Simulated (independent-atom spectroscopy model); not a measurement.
## Li₂WO₄: photoelectron survey

Material: Li₂WO₄, density 5.997 g/cm³ (from a cell in the Crystallography Open Database). Peak areas are calculated for a homogeneous solid (computed cross sections, dipole angular factors, TPP-2M paths, tabulated binding energies of the elements, no chemical shifts). The TPP-2M gap parameter is set to 0, which shortens the paths if the solid is an insulator. At this photon energy non-dipole terms are ignored and TPP-2M is extrapolated. Listed are full shells bound by more than 14 eV, with kinetic energy above 150 eV and area above 1 % of the strongest (a doublet is listed only if both partners pass the cuts on binding and kinetic energy, and then whole if its stronger partner passes 1 %); Auger lines and the 2s levels of N, O and F are left out, and shallow levels are bands in real solids.

Input settings:

```yaml
task: "xps"
elements: ["Li", "W", "O"]
counts: [2, 1, 4]
density: 5.997   # g/cm^3
photon_energy: 9251.7   # eV
source_analyser_angle: 54.7   # deg
valence_electrons: 32
tpp_gap_parameter: 0.0   # eV
```

Conditions: photon energy 9251.7 eV, 54.7° between source and analyser.

Peaks as binding energy (eV) (assignment, relative intensity): 31.4 (W 4f7/2, 1.0), 33.6 (W 4f5/2, 0.84), 36.8 (W 5p3/2, 4.1), 45.3 (W 5p1/2, 2.6), 75.6 (W 5s, 2.9), 243.5 (W 4d5/2, 15.0), 255.9 (W 4d3/2, 11.5), 423.6 (W 4p3/2, 27.1), 490.4 (W 4p1/2, 16.2), 532.0 (O 1s, 9.8), 594.1 (W 4s, 15.1), 1809.0 (W 3d5/2, 65.1), 1872.0 (W 3d3/2, 49.1), 2281.0 (W 3p3/2, 100.0), 2575.0 (W 3p1/2, 56.3), 2820.0 (W 3s, 45.1).

No peak is listed for Li: its lines are not excited, lie outside the range or fall under the cut.
